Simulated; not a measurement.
# Strain response of YS

All numbers below come from an electronic-structure code, DFT r2SCAN, scalar-relativistic, plane waves, PAW. Run with 500 eV cutoff, 14×14×10 k-mesh, Gaussian smearing of 0.10 eV, no spin polarisation.

Starting point, cell and atoms relaxed:

```yaml
crystal:
  lattice:
    - [2.76310, 2.76310, 0.00000]
    - [-2.76310, 2.76310, 0.00000]
    - [0.00000, 0.00000, 5.52620]
  atoms:
    - { symbol: Y, position: [0.50000, 0.50000, 0.00000] }
    - { symbol: Y, position: [0.00000, 0.00000, 0.50000] }
    - { symbol: S, position: [0.00000, 0.00000, 0.00000] }
    - { symbol: S, position: [0.50000, 0.50000, 0.50000] }
```

Deformation: biaxial strain in the a-b plane, with the length and tilt of c and the atoms relaxed, all within the symmetry that the strain leaves. Energies are extrapolated to zero smearing. On this cell's mesh the reference holds a stress of up to 0.12 GPa.

| strain (%) | ΔE (meV/atom) | a (Å) | b (Å) | c (Å) |
| --- | --- | --- | --- | --- |
| -4.5 | 83.4 | 3.732 | 3.732 | 5.587 |
| -3.0 | 35.0 | 3.790 | 3.790 | 5.567 |
| -1.5 | 8.4 | 3.849 | 3.849 | 5.546 |
| +0.0 | 0.0 | 3.908 | 3.908 | 5.526 |
| +1.5 | 6.9 | 3.966 | 3.966 | 5.503 |
| +3.0 | 27.0 | 4.025 | 4.025 | 5.485 |
| +4.5 | 58.4 | 4.083 | 4.083 | 5.469 |

Question: What stiffness (1/V) d²E/dε² at zero strain does a cubic fit over all points give?

Answer: A cubic fit gives (1/V) d²E/dε² = 533 GPa at zero strain (twice the biaxial modulus).

Question: How does the free axis c answer a small strain?

Answer: Between the innermost points its strain is -0.26 times the applied one.

Cost: 7 runs of about 28 core-minutes in all, on Arm Neoverse V1 (shared hosts).